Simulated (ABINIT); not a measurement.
Crystal: GeSe.

```
CELL_PARAMETERS angstrom
0.00000 2.80845 2.80845
2.80845 0.00000 2.80845
2.80845 2.80845 0.00000
ATOMIC_POSITIONS crystal
Se 0.50000 0.50000 0.50000
Ge 0.00000 0.00000 0.00000
```

Measurements of this composition are mostly on another form, of space group No. 62.

Base run:

```yaml
Program: ABINIT 10.8.3 (patched build)
Functional: PBE0
Potentials_or_basis: SG15 NC PBE v1.2
Cutoff: 599 eV
k_mesh: 6 × 6 × 6
Occupations: fixed
Spin: no spin polarisation
```

Its results: band gap on the k mesh 0.60 eV, direct; pressure -0.8 GPa.

The run is repeated on the same cell with these changes: functional from PBE0 to HSE06. What comes out?

Band gap on the k mesh 0.12 eV, direct; pressure -0.5 GPa.

Caveats: the potentials were made for another functional, which shifts forces and pressure; Libxc's HSE differs a little from that of other programs (some runs).

A k mesh can miss the band edges.

Wall times with 2 atoms in the input: HSE06 single point, 25 min on 8 MPI ranks of Arm Neoverse V2; PBE0 single point, 30 min on 8 MPI ranks of Arm Neoverse V1. Each time covers all that its run computed. The hosts were shared, so the times are rough.
